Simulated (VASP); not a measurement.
Runs of VASP 6.6.1 on SrSi3Au. The structure is tetragonal, space group I4mm (No. 107). Conventional cell: a = 4.428 Å, b = 4.428 Å, c = 9.910 Å, α = 90.00°, β = 90.00°, γ = 90.00°. Around Au (site symmetry 4mm) lie 5 Si at 2.52 to 2.53 Å. Around Sr (site symmetry 4mm) lie 13 Si at 3.27 to 3.76 Å and 5 Au at 3.40 to 3.63 Å. Si (site symmetry 2mm) has 2 Au at 2.53 Å and 2 Si at 2.53 Å as nearest neighbours. Around Si (site symmetry 4mm) lie 1 Au at 2.52 Å and 4 Si at 2.53 Å. The cell is a database's computed one.

| task | level | potentials or basis | spin | cell | k mesh | cutoff (eV) | smearing | gap on the mesh (eV) | pressure (GPa) | relaxed volume (Å³/atom) | largest force (eV/Å) |
| --- | --- | --- | --- | --- | --- | --- | --- | --- | --- | --- | --- |
| single point | PBE | VASP PAW PBE potentials, release 64 (Au, Sr_sv, Si) | off | as given | 9 × 9 × 9 | 520 | gaussian 0.011 eV | none | (b) | - | 0.10 |
| relaxation of cell and atoms | LDA | VASP PAW LDA potentials, release 64 (Au, Sr_sv, Si) | off | relaxed | 9 × 9 × 9 | 600 | fermi-dirac 0.05 eV | none | 0.0 | (a) | 0.01 |
| band structure | LDA | VASP PAW LDA potentials, release 64 (Au, Sr_sv, Si) | off | as given | 9 × 9 × 9 | 520 | fermi-dirac 0.05 eV | - | -3.8 | - | 0.19 |
| relaxation of cell and atoms | PBE | VASP PAW PBE potentials, release 64 (Au, Sr_sv, Si) | off | relaxed | 9 × 9 × 9 | 600 | fermi-dirac 0.05 eV | none | 0.0 | 19.72 | 0.01 |

Problem. Estimate the missing entries.

Solution. (a) 18.60; (b) 1.2.

Caveats: spin-orbit coupling is left out, which moves the levels of the heavy elements (some runs).

A k mesh can miss the band edges, and the runs leave out spin-orbit coupling on Au, Sr.

A gap of «none» marks a metal or a gap under the smearing width.

Wall times with 5 atoms in the input: PBE single point, 5.2 min; PBE cell relaxation, 14 min; LDA band structure, 14 min; LDA cell relaxation, 19 min. They ran on one MPI rank of Intel Xeon Platinum 8259CL (Skylake/Cascade Lake). Launch command: `mpirun -np 1 vasp_std > vasp.out`. This isn't a like-for-like benchmark. The hosts were shared with other jobs, which can slow a run.
